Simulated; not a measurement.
LiCrO$_{2}$ (space group R-3m) relaxed with several functionals (plane waves to 420 eV, scalar-relativistic PAW, no spin-orbit coupling, symmetry kept). The database cell has 8.76 Å³/atom; its temperature or method isn't stated, so the comparison with it is no error of the functional. Collinear spin.

```json
{"functional": "PBE", "conventional cell": "a = 2.945 Å, b = 2.945 Å, c = 14.392 Å, α = 90.00°, β = 90.00°, γ = 120.00°", "V (Å³/atom)": "9.01", "against the database cell (%)": "2.7", "gap on mesh (eV)": "1.15", "largest moment (μB)": "2.42"}
{"functional": "PBEsol", "conventional cell": "a = 2.911 Å, b = 2.911 Å, c = 14.183 Å, α = 90.00°, β = 90.00°, γ = 120.00°", "V (Å³/atom)": "8.68", "against the database cell (%)": "-1.0", "gap on mesh (eV)": "0.86", "largest moment (μB)": "2.38"}
{"functional": "PBE+D3(BJ)", "conventional cell": "a = 2.921 Å, b = 2.921 Å, c = 14.151 Å, α = 90.00°, β = 90.00°, γ = 120.00°", "V (Å³/atom)": "8.71", "against the database cell (%)": "-0.6", "gap on mesh (eV)": "1.04", "largest moment (μB)": "2.40"}
```

The cell holds one magnetic atom, so it can only be ferromagnetic; an antiferromagnetic order may lie lower.

Wall time of the runs with 4 atoms in the input, where recorded: PBE+D3(BJ) cell relaxation, 89 s; PBE cell relaxation, 1.7 min; PBEsol cell relaxation, 1.7 min. They ran on one thread of Intel Xeon Platinum 8375C (Ice Lake). The times give a sense of scale, and aren't a controlled comparison. The hosts were shared with other jobs. The program was a development build.
